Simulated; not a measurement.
Zn3P2O8: field gradients at two levels of theory

Cell: a structure deposited in the COD, its atoms then relaxed with PBE in this cell.

Space group C2/c (No. 15); a = 8.1400, b = 5.6300, c = 15.0400 Å, β = 105.13°.

| site | Wyckoff | site symmetry | x | y | z |
| --- | --- | --- | --- | --- | --- |
| Zn1 | 4e | 2 | 0.5000 | 0.2351 | 0.7500 |
| Zn3 | 8f | 1 | 0.7611 | 0.0533 | 0.5677 |
| P | 8f | 1 | 0.1555 | 0.0682 | 0.6292 |
| O11 | 8f | 1 | 0.2194 | 0.8971 | 0.5627 |
| O15 | 8f | 1 | 0.2860 | 0.0753 | 0.7231 |
| O19 | 8f | 1 | 0.6091 | 0.8077 | 0.5801 |
| O23 | 8f | 1 | 0.4875 | 0.4584 | 0.6446 |

One atom of each set is listed; the run and its k-mesh use a cell of 26 atoms with edges of 4.95, 4.95, 15.04 Å.

First run. Level of theory: DFT, PBE, plane waves and PAW, scalar-relativistic, 420 eV cutoff, Γ-centred 5×5×2 k-points, Fermi–Dirac smearing 0.02 eV.

```tsv
site	V_zz (10²¹ V/m²)	η
Zn1	-5.19	0.56
Zn3	-5.50	0.91
P	1.83	0.88
O11	9.58	0.92
O15	9.79	0.59
O19	9.96	0.50
O23	-9.27	0.94
```

Second run. The same atoms and settings, except that the functional is r2SCAN and the cutoff is 500 eV.

Task: Given the first result, estimate the second.

Result: 

| site | V_zz | η | change of V_zz |
| --- | --- | --- | --- |
| Zn1 | -5.28 | 0.55 | -0.09 |
| Zn3 | -5.57 | 0.91 | -0.07 |
| P | 1.91 | 0.96 | +0.08 |
| O11 | 9.63 | 0.87 | +0.05 |
| O15 | 9.81 | 0.58 | +0.02 |
| O19 | 9.95 | 0.48 | -0.01 |
| O23 | 9.11 | 0.98 | – |

The largest change of V_zz along a kept axis is on Zn1, from -5.19 to -5.28. The whole tensor moves most on O23, by 0.37 along its most changed direction. In per cent, |V_zz| changes by +1 to +2 on Zn, +4 on P, 0 to +1 on O (all sites that start above 0.5, bar those whose gradient vanishes or changes sign or whose main axis turns by over 40°). On O23 the largest principal value lies along another axis in the second run, so the two V_zz can't be compared directly.

The database entry as given showed forces above 3 eV/Å or a pressure above 30 GPa, though relaxing it moves no atom far.
For the second run: The largest force is 0.5 eV/Å, so the atoms aren't at the calculated equilibrium and relaxing them would move these values. With these PAW files V_zz is typically within 2 to 3 % of all-electron values, but misses above 10 % occur on Zn.

Timing: of two timed runs behind this (inputs of 26 atoms), the shorter took 2.7 min of wall time and the longer 4.2 min, on one thread of Arm Neoverse V1. Launch command: `dft run input.yaml --threads 1 --pin off --max-ram 3072MiB --backend cpu --events-out ev --progress --plain --runs-dir out`. The hosts were shared with other jobs. The program was a development build.
